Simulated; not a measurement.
Crystal: Al2O3.

```
CELL_PARAMETERS angstrom
1.50084 0.86651 5.76671
-1.50084 0.86651 5.76671
0.00000 -1.73302 5.76671
ATOMIC_POSITIONS crystal
Al 0.30674 0.30674 0.30674
Al 0.80706 0.80706 0.80706
O 0.19349 0.19349 0.19349
O 0.41788 0.41788 0.41788
O 0.97183 0.97183 0.97183
```

Measurements of this composition are mostly on another form, of space group No. 167.

Base run:

- Program: an electronic-structure code
- Functional: PBE0
- Potentials or basis: built-in PAW
- Cutoff: 420 eV
- Density cutoff: 1680 eV
- k mesh: 8 × 8 × 8
- Occupations: fixed
- Spin: no spin polarisation

Its results: band gap on the k mesh 6.80 eV, direct; largest force 0.028 eV/Å.

Problem. The run is repeated on the same cell with these changes: functional from PBE0 to HSE06; level from pbe0 to hse06. What comes out?

Solution. Band gap on the k mesh 6.06 eV, direct; largest force 0.030 eV/Å.

Caveats: the PAW data sets come from PBE, with cores solved anew for the run's functional, which leaves a small shift of forces and pressure.

Not every run made on this cell is shown here.

Wall times with 5 atoms in the input: PBE0 band structure, 67 s; HSE06 band structure, 70 s. They ran on one NVIDIA H100 GPU, with 2 threads of AMD EPYC 7R13 (Zen 3). The times give a sense of scale, and aren't a controlled comparison. The hosts were shared with other jobs. The program was a development build.
